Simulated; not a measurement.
# What DFT gives for CaSi$_{2}$O$_{5}$

```yaml
crystal:
  lattice:
    - [-6.64499, 0.00000, 0.00000]
    - [-1.26729, -4.26130, 2.96037]
    - [-1.26729, 4.26130, 2.96037]
  atoms:
    - { symbol: Ca, position: [0.75000, 0.82941, 0.67059] }
    - { symbol: Ca, position: [0.25000, 0.17059, 0.32941] }
    - { symbol: Si, position: [0.50000, 0.50000, 0.00000] }
    - { symbol: Si, position: [0.00000, 0.50000, 0.00000] }
    - { symbol: Si, position: [0.25000, 0.81343, 0.68657] }
    - { symbol: Si, position: [0.75000, 0.18657, 0.31343] }
    - { symbol: O, position: [0.25000, 0.44100, 0.05900] }
    - { symbol: O, position: [0.75000, 0.55900, 0.94100] }
    - { symbol: O, position: [0.08580, 0.12990, 0.76550] }
    - { symbol: O, position: [0.41420, 0.73450, 0.37010] }
    - { symbol: O, position: [0.91420, 0.87010, 0.23450] }
    - { symbol: O, position: [0.58580, 0.26550, 0.62990] }
    - { symbol: O, position: [0.60420, 0.20310, 0.10310] }
    - { symbol: O, position: [0.89580, 0.39690, 0.29690] }
    - { symbol: O, position: [0.39580, 0.79690, 0.89690] }
    - { symbol: O, position: [0.10420, 0.60310, 0.70310] }
```

Single point with PBE, no spin polarisation. Cutoff 420 eV, PAW datasets, 4×5×5 Γ-centred k mesh, fermi-dirac filling (width 0.1 eV).

**Question.** What is the band gap?

**Answer.** The gap on the k mesh is 4.66 eV; the mesh may miss the band edges, so the true gap of this level can be smaller.

**Question.** Which atom feels the largest force, and which way?

**Answer.** The largest is on O9 (and as large on other atoms): 0.32 eV/Å, components (-0.18, 0.06, -0.26). It makes 28° with the line to a nearest neighbour, Si5 at 1.66 Å, pointing towards it.

**Question.** Which orbitals make up the band edges?

**Answer.** Within 0.7 eV of the edges, the states project mainly on O p (96 %) below the gap and on O s (29 %), Si s (27 %) and Ca s (21 %) above it.

**Question.** What does the stress say?

**Answer.** The pressure is -2.9 GPa (compression positive), so with the atoms held at these fractions the cell would first shrink. The principal stresses -3.6, -3.5, -1.6 GPa differ, so its shape would change too.

**Question.** What is the formation energy?

**Answer.** -2.83 eV an atom against the elements' usual phases (free molecules for gases, crystals otherwise, with no correction for O₂ or N₂), so it is bound against them; other compounds may still compete. Relaxing would lower it.

Origin: a database entry at a rescaled volume. Caveats: an odd or shifted mesh can miss the band edges, so this level's true gap may be smaller.

The run behind this (16 atoms in its input) took 26 s (wall time) on one thread (processor not recorded). The program was a development build.
